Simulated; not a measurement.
Method: DFT PBE, scalar-relativistic, plane waves, PAW. All cells share a 420 eV cutoff and Γ-centred k meshes spaced at most about 0.3 Å⁻¹ (about 0.25 or finer for metals, 2π included). No spin polarisation.

Each guess is relaxed in cell and atoms at zero pressure, on a coarse mesh first where it starts far from rest and then on a converged one. The steps can't lower the symmetry of the start, but it can rise. Energies are static (0 K, no zero-point motion).

This guess for Ta2Ni (collinear spin from parallel moments) isn't its lowest structure:

```cif
data_structure
_symmetry_space_group_name_H-M 'P 1'
_symmetry_Int_Tables_number 1
_cell_length_a 3.2828
_cell_length_b 3.2828
_cell_length_c 4.9755
_cell_angle_alpha 90.000
_cell_angle_beta 90.000
_cell_angle_gamma 107.653
_cell_volume 51.10
loop_
_atom_site_label
_atom_site_type_symbol
_atom_site_fract_x
_atom_site_fract_y
_atom_site_fract_z
_atom_site_occupancy
Ta1 Ta 0.26838 0.73162 0.50000 1
Ta2 Ta 0.73162 0.26838 0.50000 1
Ni1 Ni 0.00000 0.00000 0.00000 1
```

Question: What does it relax into?

Answer: Cmmm at 17.0 Å³/atom → Cmmm at 16.5 Å³/atom. Conventional cell: a = 4.880 Å, b = 7.546 Å, c = 2.690 Å. Ta is surrounded by 5 Ta at 2.62–2.82 Å, 2 Ni at 2.72 Å and 4 Ni at 3.12 Å; around Ni lie 2 Ni at 2.69 Å, 4 Ta at 2.72 Å and 8 Ta at 3.12 Å.

```
CELL_PARAMETERS angstrom
2.44011 -3.77297 0.00000
2.44011 3.77297 0.00000
0.00000 0.00000 2.69042
ATOMIC_POSITIONS crystal
Ta 0.31330 0.68670 0.50000
Ta 0.68670 0.31330 0.50000
Ni 0.00000 0.00000 0.00000
```

Question: Compare it with the lowest Ta2Ni structure at this level.

Answer: It lies 0.69 eV/atom above the lowest of the 10 forms computed, a structure that the Crystallography Open Database (COD) lists. Space group I4/mcm (No. 140), tetragonal, a = 6.231 Å, c = 4.866 Å. Around Ta lie 4 Ni at 2.64 Å, 3 Ta at 2.80–2.92 Å, 4 Ta at 3.14 Å and 4 Ta at 3.32 Å; Ni has 2 Ni at 2.43 Å and 8 Ta at 2.64 Å. That form has 15.7 Å³/atom and no gap on its mesh, nor has the guess's end. Counting all near atoms (those within 1.25 times the shortest distance at each site; a plus sign parts nearer from farther groups), the guess's end has Ta 7+4, Ni 6+8 and the lowest form has Ta 11, Ni 10.

These runs have no spin–orbit coupling, which can matter for Ta. A magnetic state wasn't ruled out in cells without spin, among them I4/mcm. Some structure types and database cells were kept out of the candidates from the start, so a known form may be missing.
